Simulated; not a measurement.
# CsCaF3 (Pm-3m): reference runs

Aim: a first look at CsCaF3 with PBEsol, on the cell as given.

All numbers are computed with an electronic-structure code; they aren't measurements. Logs are shortened: lines on timing, memory, paths and dates and some standing lists are left out, and cuts for length are marked.

**1. The crystal as given**

Symmetry: Pm-3m, No. 221, cubic system. Conventional cell: a = 4.521 Å, b = 4.521 Å, c = 4.521 Å, α = 90.00°, β = 90.00°, γ = 90.00°. Cs (site symmetry m-3m) is surrounded by 12 F at 3.20 Å. Around Ca (site symmetry m-3m) lie 6 F at 2.26 Å. F (site symmetry 4/mmm) has 2 Ca at 2.26 Å as nearest neighbours.

The cell comes from a database or a generator and needn't be the stable form of this composition.

**2. Single point, PBEsol**

input.yaml reads:

```yaml
crystal:
  lattice:
    - [4.52053103, 0.0, 0.0]
    - [0.0, 4.52053103, 0.0]
    - [0.0, 0.0, 4.52053103]
  atoms:
    - { symbol: Cs, position: [0.0, 0.0, 0.0] }
    - { symbol: Ca, position: [0.5, 0.5, 0.5] }
    - { symbol: F, position: [0.5, 0.5, 0.0] }
    - { symbol: F, position: [0.5, 0.0, 0.5] }
    - { symbol: F, position: [0.0, 0.5, 0.5] }
kpoints:
  mp_grid: { grid: [6, 6, 6] }
scf:
  occupations: { method: fermi_dirac, width: 0.05 }
hamiltonian:
  xc: pbesol
  pseudopotentials: { kind: all_electron, lapw: { basis_error: 0.001 } }
output:
  forces: true
  stress: true
  eigenvalues: true
  populations: true
```

Potentials or basis: all-electron LAPW, scalar-relativistic.

The run is started by

```console
> dft run input.yaml --threads 4 --pin off --max-ram 12288MiB --backend cpu --events-out ev --progress --plain --runs-dir out
```

Output:

```text
Warning: RAYON_NUM_THREADS=4 ignored (pool sized by the plan → 4); use --threads N
Cs: projections on atomic orbitals take those of the free atom 1s2 2s2 2p6 3s2 3p6 3d10 4s2 4p6 4d10 5s2 5p6 6s1, of charge +0.00 (hamiltonian.pseudopotentials.projection_atoms)
Ca: projections on atomic orbitals take those of the free atom 1s2 2s2 2p6 3s2 3p6 4s2, of charge +0.00 (hamiltonian.pseudopotentials.projection_atoms)
F: projections on atomic orbitals take those of the free atom 1s2 2s2 2p5, of charge +0.00 (hamiltonian.pseudopotentials.projection_atoms)
LAPW: plane waves up to 8.619 Å⁻¹, error target 1.0e-3 eV per atom; small_component_spin mean_spin; F in spheres of 1.105 Å, 7 of its electrons in bands, Dirac shells []; Ca in spheres of 1.155 Å, 18 of its electrons in bands, Dirac shells []; Cs in spheres of 1.301 Å, 27 of its electrons in bands, Dirac shells [] (how accurate: hamiltonian.pseudopotentials.lapw.basis_error, Limitations)
Engine: dft, aarch64-unknown-linux-gnu
Pseudopotentials: kind: all_electron
Pseudopotential: Cs, LAPW, valence charge 27, lapw/all_electron/scalar/gaussian/Cs, Koelling and Harmon's equation, gaussian nucleus
Pseudopotential: Ca, LAPW, valence charge 18, lapw/all_electron/scalar/gaussian/Ca, Koelling and Harmon's equation, gaussian nucleus
Pseudopotential: F, LAPW, valence charge 7, lapw/all_electron/scalar/gaussian/F, Koelling and Harmon's equation, gaussian nucleus
Functional definition: PBEsol
  exchange = pbesol_x
  correlation = pbesol_c
Crystal: 5 atoms, lattice volume = 92.378 Å³
Basis set: ecut = 283.04089995417013 eV, 1021 PW (Γ), exchange–correlation at level 2
Bands: 40, of which v1, the nominal top of the filled ones, is band 33 counted from 1 (32 counted from 0)
Symmetry: 48 space group operations
Space group: Pm-3m (ITA 221), of the structure as read, at distance tolerance 4.5e-5 Å
k-points: 20 of 216
Non-local potential: Cs, projectors of the file, none
Non-local potential: Ca, projectors of the file, none
Non-local potential: F, projectors of the file, none
Initial density: superposition of atomic densities (chi_scale 0.1, normalization cell, long waves kept (reshape's long-wave potential 0.00 eV rms))
Initial wavefunctions: plane waves of lowest kinetic energy (no species holds an atomic orbital)
Functional: x = pbesol(κ = 0.804, μ = 0.12345679012345678), c = pbesol(β = 0.046)
iter 1 solved again at ethr=4.50e-3 eV; its pass at ethr=1.00e-1 eV (dr2=2.97e0 eV) is discarded
SCF iter   1: F=—  HF=-238436.218519 eV  |F-HF|=—  |Δ(HF+E_count)|=         —  Δρ=4.54e-2  dr2=2.97e0  ethr=4.50e-3  ⟨swp⟩=2.0  Hψ=5402  notcnv=0
preconditioner: auto → Resta (q_TF=auto, 2.580 Å⁻¹)  ε∞=2.7  [insulator: Δε(μ)=8.211 eV  Ē_g=18.017 eV  σ=0.050 eV  W_gap=1.00  n_scr=26 (ndim 8)  ℏωp=23.8 eV  f_vac=0.005  D(μ)=0.00/eV (n_scr^D=0)  ε∞_Penn≈2.7]
iter 2 solved again at ethr=4.45e-4 eV; its pass at ethr=4.50e-3 eV (dr2=2.94e-1 eV) is discarded
SCF iter   2: F=—  HF=-238433.972151 eV  |F-HF|=—  |Δ(HF+E_count)|=    2.25e0  Δρ=1.14e-2  dr2=2.93e-1  ethr=4.45e-4  ⟨swp⟩=2.0  Hψ=4426  notcnv=0
SCF iter   3: F=—  HF=-238433.677257 eV  |F-HF|=—  |Δ(HF+E_count)|=   2.95e-1  Δρ=1.42e-2  dr2=3.75e-1  ethr=4.45e-4  ⟨swp⟩=3.0  Hψ=2677  notcnv=0
SCF iter   4: F=—  HF=-238433.597014 eV  |F-HF|=—  |Δ(HF+E_count)|=   8.02e-2  Δρ=2.46e-3  dr2=1.46e-2  ethr=4.45e-4  ⟨swp⟩=3.2  Hψ=2553  notcnv=0
SCF iter   5: F=—  HF=-238433.593506 eV  |F-HF|=—  |Δ(HF+E_count)|=   3.51e-3  Δρ=7.62e-4  dr2=1.01e-3  ethr=2.22e-5  ⟨swp⟩=2.9  Hψ=2593  notcnv=0
SCF iter   6: F=—  HF=-238433.593321 eV  |F-HF|=—  |Δ(HF+E_count)|=   1.84e-4  Δρ=2.44e-4  dr2=1.18e-4  ethr=1.53e-6  ⟨swp⟩=3.0  Hψ=2506  notcnv=0
SCF iter   7: F=—  HF=-238433.593333 eV  |F-HF|=—  |Δ(HF+E_count)|=   1.19e-5  Δρ=7.89e-5  dr2=1.02e-5  ethr=1.79e-7  ⟨swp⟩=3.0  Hψ=2540  notcnv=0
SCF iter   8: F=—  HF=-238433.593366 eV  |F-HF|=—  |Δ(HF+E_count)|=   3.32e-5  Δρ=3.39e-5  dr2=1.58e-6  ethr=1.54e-8  ⟨swp⟩=3.0  Hψ=2623  notcnv=0
SCF iter   9: F=—  HF=-238433.593366 eV  |F-HF|=—  |Δ(HF+E_count)|=   4.14e-7  Δρ=9.71e-6  dr2=1.31e-7  ethr=2.39e-9  ⟨swp⟩=2.8  Hψ=2431  notcnv=0
SCF iter  10: F=-238433.593366 eV  HF=-238433.593366 eV  |F-HF|=3.41e-9  |Δ(HF+E_count)|=   2.49e-8  Δρ=1.39e-6  dr2=1.85e-9  ethr=1.99e-10  ⟨swp⟩=3.0  Hψ=2579  notcnv=0
SCF 1 converged in 10 iterations: F = -238433.593366 eV  dr2 = 1.85e-9
SCF converged after 10 iterations
Free energy (F): -238433.593366 eV
Harris-Foulkes:  -238433.593366 eV  (|F-HF|=3.41e-9)
Internal energy: -238433.593366 eV  (E = F + TS)
E sigma→0 (E₀):  -238433.593366 eV
Fermi energy:    7.641485 eV
--- Per-component energies (eV) ---
  E_band       = -4800.668532
  E_kinetic    = 251905.114719
  E_xc         = -6944.441502
  E_electrostatic = -483394.266583  (all electrons and nuclei)
  E_smearing   = -0.000000  (= −TS)
  E_closure    = 0.000000  (closes the sum)
  E_atoms      = -238407.274984  (free atoms, spherical and without spin; not in F)
  Σ components = -238433.593366   (vs F -238433.593366, Δ=0.00e0)
  Basis errors (estimates in eV, not in F): energy 4.9e-4 per atom: plane waves 4.7e-4 (2.6e-4 summed), levels above the bands 6.2e-65, relativity 3.2e-8, radial functions 2.2e-5, core shells 2.6e-8; eigenvalues (radial functions only) 8.2e-6; not estimated: angular momenta, meshes, grids; target (lapw.basis_error) 1.0e-3; muffin-tin radii F 1.105 Å, Ca 1.155 Å, Cs 1.301 Å
--- Forces (eV/Å), atoms counted from 1 ---
  atom   1  Cs     0.00000000     0.00000000    -0.00000000
  atom   2  Ca    -0.00000000    -0.00000000     0.00000000
  atom   3  F      0.00000000    -0.00000000     0.00000000
  atom   4  F      0.00000000    -0.00000000    -0.00000000
  atom   5  F      0.00000000    -0.00000000    -0.00000000
  max |Σ_I F_I| component: 1.95e-30 eV/Å
--- Stress (GPa, compression-positive) ---
       -0.926468      -0.000000       0.000000
       -0.000000      -0.926468       0.000000
        0.000000       0.000000      -0.926468
  P = ⅓ Tr σ = -0.9265 GPa (-9.265 kbar)
--- Band table (eV; the first three rows and the last of 20) ---
  k-point 0: bands = ["-397.8336", "-318.5299", "-318.5299", "-318.5299", "-206.3067", "-146.9330", "-146.9330", "-146.9330", "-60.5974", "-60.5974", "-60.5971", "-60.5971", "-60.5971", "-31.4091", "-15.0709", "-14.8642", "-14.8642", "-13.1818", "-12.6229", "-12.6229", "-12.6229", "-0.1887", "-0.1887", "-0.1887", "3.4257", "3.4257", "3.4257", "3.6621", "3.6621", "3.6621", "4.0216", "4.0216", "4.0216", "11.0230", "12.1159", "12.1159", "12.5294", "12.5294", "12.5294", "14.9277"]
  k-point 1: bands = ["-397.8336", "-318.5299", "-318.5299", "-318.5299", "-206.3067", "-146.9330", "-146.9330", "-146.9330", "-60.5974", "-60.5974", "-60.5971", "-60.5971", "-60.5971", "-31.4080", "-15.1185", "-14.9376", "-14.8635", "-13.1973", "-12.6218", "-12.6218", "-12.4281", "-0.2072", "-0.1578", "-0.1578", "3.2444", "3.3977", "3.3977", "3.6227", "3.6294", "3.6294", "3.8170", "3.9764", "3.9764", "11.4363", "12.3238", "12.4984", "12.6218", "12.7439", "12.7439", "14.8772"]
  k-point 2: bands = ["-397.8336", "-318.5299", "-318.5299", "-318.5299", "-206.3067", "-146.9330", "-146.9330", "-146.9330", "-60.5974", "-60.5974", "-60.5971", "-60.5971", "-60.5971", "-31.4059", "-15.2961", "-14.9566", "-14.8623", "-13.2273", "-12.6196", "-12.6196", "-12.0813", "-0.2437", "-0.0932", "-0.0932", "2.8561", "3.2945", "3.2945", "3.4905", "3.5461", "3.6255", "3.6255", "3.8728", "3.8728", "12.2385", "12.8024", "12.8404", "13.2539", "13.2539", "13.4920", "14.7258"]
  k-point 19: bands = ["-397.8336", "-318.5299", "-318.5299", "-318.5299", "-206.3067", "-146.9330", "-146.9330", "-146.9330", "-60.5974", "-60.5974", "-60.5971", "-60.5971", "-60.5971", "-31.3964", "-15.3538", "-15.3538", "-15.3538", "-13.2273", "-11.9169", "-11.9169", "-11.9169", "-0.6718", "-0.6718", "-0.6718", "2.3200", "2.7886", "2.7886", "3.5679", "3.5679", "3.5679", "4.0495", "4.0495", "4.0495", "12.9012", "12.9012", "12.9012", "14.1418", "14.1418", "14.1418", "16.5109"]
--- Löwdin populations: 5 sites ---
  site symbol       q [e]
     0     Cs     54.1334
     1     Ca     18.2529
     2      F      9.7657
     3      F      9.7657
     4      F      9.7657
  spilling = 0.003106 (of n_electrons = 102.000000)
```

populations.tsv:

```text
# site	symbol	l	j	q
# orbitals = lowdin
# n_electrons = 102.000000
# spilling = 0.003106
# projection_atom_Cs: 1s2 2s2 2p6 3s2 3p6 3d10 4s2 4p6 4d10 5s2 5p6 6s1
# projection_atom_Ca: 1s2 2s2 2p6 3s2 3p6 4s2
# projection_atom_F: 1s2 2s2 2p5
0	Cs	0_1S	-	2.000000
0	Cs	0_2S	-	1.999984
0	Cs	0_3S	-	1.999783
0	Cs	0_4S	-	1.997454
0	Cs	0_5S	-	1.949590
0	Cs	0_6S	-	0.239164
0	Cs	1_2P	-	6.000000
0	Cs	1_3P	-	5.999995
0	Cs	1_4P	-	5.999723
0	Cs	1_5P	-	5.947785
0	Cs	2_3D	-	9.999999
0	Cs	2_4D	-	9.999926
1	Ca	0_1S	-	1.999981
1	Ca	0_2S	-	1.998880
1	Ca	0_3S	-	1.970714
1	Ca	0_4S	-	0.290755
1	Ca	1_2P	-	5.999981
1	Ca	1_3P	-	5.992541
2	F	0_1S	-	1.999549
2	F	0_2S	-	1.936974
2	F	1_2P	-	5.829129
3	F	0_1S	-	1.999549
3	F	0_2S	-	1.936974
3	F	1_2P	-	5.829129
4	F	0_1S	-	1.999549
4	F	0_2S	-	1.936974
4	F	1_2P	-	5.829129
```

Wall time 8.7 s (4 threads of Arm Neoverse V1, shared host); peak memory 0.47 GiB.

What came out:

```
Free energy            : -238433.5934 eV
Pressure               : -0.9 GPa
Band gap on the k mesh : 6.97 eV, indirect (least direct gap 7.00 eV)
Loewdin charges        : Cs +0.87; Ca +1.75; F -0.77 e
```

Caveat: the atomic charges don't sum to the cell's charge; spin-orbit coupling is left out, which moves the levels of the heavy elements.
